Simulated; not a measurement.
## NbB2: the effect of Hubbard term

NbB2:

```
CELL_PARAMETERS angstrom
3.08600 0.00000 0.00000
-1.54300 2.67255 0.00000
0.00000 0.00000 3.30600
ATOMIC_POSITIONS crystal
Nb 0.00000 0.00000 0.00000
B 0.66667 0.33333 0.50000
B 0.33333 0.66667 0.50000
```

Alike in all runs:

* Program: an electronic-structure code
* Task: band structure
* Functional: r2SCAN
* Potentials or basis: built-in PAW
* Cutoff: 500 eV (not typed: the program's choice for these potentials)
* k mesh: 10 × 10 × 8
* Occupations: fermi-dirac, width 0.05 eV
* Spin: no spin polarisation
* Path: [["G", "M", "K", "G", "A", "L", "H", "A"], ["L", "M"], ["K", "H"]]
* Points for each segment of the path: 14
* Hubbard projectors: ortho-atomic (the default)
* Double counting: fll (the default)

| Hubbard term | pressure (GPa) |
| --- | --- |
| none | 4.8 |
| Nb d U = 1 eV | 5.1 |
| Nb d U = 2 eV | 5.4 |
| Nb d U = 3 eV | 5.8 |
| Nb d U = 4 eV | 6.1 |
| Nb d U = 5 eV | 6.5 |
| Nb d U = 6 eV | 7.0 |
| Nb d U = 8 eV | ? |

What does the run with Hubbard term Nb d U = 8 eV give?

Pressure 8.1 GPa.

Worked out: A parabola through the other rows of the pressure, of slope 0.515 GPa per eV there, extrapolates to 7.9 GPa, against the run's 8.1.

Caveats: the PAW data sets come from PBE, with cores solved anew for the run's functional, which leaves a small shift of forces and pressure; U without spin polarisation on a metal has little footing (some runs); the U is typed as a test and isn't derived for this compound (some runs).

Wall times with 3 atoms in the input: r2SCAN band structure, 4.2 s; r2SCAN+U band structure (7 runs), 4.7 to 5.7 s each. They ran on 2 threads of Arm Neoverse V1. Launch command: `dft run input.yaml --threads 2 --pin off --max-ram 5632MiB --backend cpu --events-out ev --progress --plain --runs-dir out`. Each time covers all that its run computed. The hosts were shared, and the program was a development build.
